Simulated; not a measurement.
## ScAu$_{2}$ under strain

The calculation used an electronic-structure code, DFT PBEsol, scalar-relativistic, plane waves, PAW. Run with 420 eV cutoff, 10×10×4 k-mesh, Gaussian smearing of 0.10 eV, no spin polarisation.

Reference structure (relaxed):

```
CELL_PARAMETERS angstrom
3.51115 0.00000 0.00000
0.00000 3.51115 0.00000
0.00000 0.00000 8.68195
ATOMIC_POSITIONS crystal
Sc 0.00000 0.00000 0.00000
Sc 0.50000 0.50000 0.50000
Au 0.50000 0.50000 0.16369
Au 0.00000 0.00000 0.33631
Au 0.00000 0.00000 0.66369
Au 0.50000 0.50000 0.83631
```

Deformation: biaxial strain in the a-b plane, with the length and tilt of c and the atoms relaxed, all within the symmetry that the strain leaves. Energies are extrapolated to zero smearing. Stress is positive in compression, on the Cartesian axes of the cell above. On this cell's mesh the reference holds a stress of up to 0.10 GPa.

Spin–orbit coupling is left out, which can shift energies with elements as heavy as these.

```
strain (%)  ΔE (meV/atom) a (Å) b (Å) c (Å)  σxx (GPa)  σyy (GPa)  σzz (GPa)
      -3.0           22.1  3.406  3.406  8.930       6.62       6.62       0.01
      -2.0            9.9  3.441  3.441  8.837       4.37       4.37      -0.05
      -1.0            2.5  3.476  3.476  8.752       2.21       2.21      -0.01
      +0.0            0.0  3.511  3.511  8.682       0.01       0.01      -0.10
      +1.0            2.2  3.546  3.546  8.614      -2.06      -2.06      -0.01
      +2.0            9.0  3.581  3.581  8.558      -4.10      -4.10      -0.01
      +3.0           20.3  3.616  3.616  8.508      -6.03      -6.03      -0.01
```

Wall-clock times with 6 atoms in the input, where recorded: PBEsol single point, 19 s; PBEsol cell relaxation (6 runs), 92 s to 1.9 min each. They ran on one thread (processor not recorded). The times give a sense of scale, and aren't a controlled comparison. The program was a development build.
